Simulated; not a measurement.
**HfIr3: further runs on the relaxed cell**

An exercise on one series of results from a longer session: the logs are not shown, and one member is left open.

Computed with an electronic-structure code (DFT PBE, scalar-relativistic, plane waves, PAW, unless a step's input says otherwise).

## The system as given

The structure is cubic, space group Pm-3m (No. 221). Conventional cell: a = 3.968 Å, b = 3.968 Å, c = 3.968 Å, α = 90.00°, β = 90.00°, γ = 90.00°. Around Hf (site symmetry m-3m) lie 12 Ir at 2.81 Å. Around Ir (site symmetry 4/mmm) lie 4 Hf at 2.81 Å and 8 Ir at 2.81 Å.

Coordinates:

```
CELL_PARAMETERS angstrom
3.96778 0.00000 0.00000
0.00000 3.96778 0.00000
0.00000 0.00000 3.96778
ATOMIC_POSITIONS crystal
Hf 0.00000 0.00000 0.00000
Ir 0.00000 0.50000 0.50000
Ir 0.50000 0.00000 0.50000
Ir 0.50000 0.50000 0.00000
```

This cell was relaxed beforehand with the same method: volume 15.62 Å³/atom, gap on the mesh none (metal).

The first run:

Contents of input.yaml:

```yaml
crystal:
  lattice:
    - [3.927701198, 0.0, 0.0]
    - [0.0, 3.927701198, 0.0]
    - [0.0, 0.0, 3.927701198]
  atoms:
    - { symbol: Hf, position: [0.0, 0.0, 0.0] }
    - { symbol: Ir, position: [0.0, 0.5, 0.5] }
    - { symbol: Ir, position: [0.5, 0.0, 0.5] }
    - { symbol: Ir, position: [0.5, 0.5, 0.0] }
basis:
  ecutwfc: 420
kpoints:
  mp_grid: { grid: [10, 10, 10] }
hamiltonian:
  xc: pbe
scf:
  occupations: { method: gaussian, width: 0.1 }
output:
  forces: true
  stress: true
  eigenvalues: true
  write_density: true
  write_potential: true
  elf: true
  volumetric_format: npy
```

Command:

```console
$ dft run input.yaml --threads 1 --pin off --max-ram 2560MiB --backend cpu --events-out ev --progress --plain --runs-dir out
```

Steps of the session up to this table: Volume × 0.97; Volume × 1.03; Point at V/V0 = 0.94; Point at V/V0 = 1.06; The cell scaled to 0.91 of its volume; The cell scaled to 1.10 of its volume; The cell scaled to 0.88 of its volume.

One of the session's tables, all rows but one given; the rest of the session is left out.

It belongs to the step «Fit of the equation of state». 

```
volume (Å³/atom)  energy above the lowest point (meV/atom)  pressure (GPa)
          13.743                                     248.4           48.03
          14.211                                     131.0           32.74
          14.680                                      54.7           19.89
          15.148                                      12.8            9.09
          15.616                                       0.0            0.00
          16.085                                      11.6           -7.64
          16.553                                         ?               ?
          17.178                                     112.7          -21.03
```

Estimate the missing values for volume (Å³/atom) = 16.553.

Worked estimate for «energy above the lowest point (meV/atom)». A straight line through the neighbours (16.085, 11.6) and (17.178, 112.7) gives 11.6 + (112.7 − 11.6) × (16.553 − 16.085) / (17.178 − 16.085) = 54.9; a parabola fitted to 3 rows on both sides gives 42.2.

**Answer.** energy above the lowest point (meV/atom): 43.7; pressure (GPa): -14.06. In «energy above the lowest point (meV/atom)» the line misses by +11.2 and the parabola by -1.5.

Wall time of the runs with 4 atoms in the input, where recorded: PBE single point (7 runs), 7.6 to 12 s each; PBE cell relaxation, 44 s. They ran on one thread of Arm Neoverse V1. Each time covers all that its run computed. The hosts were shared, and the program was a development build.
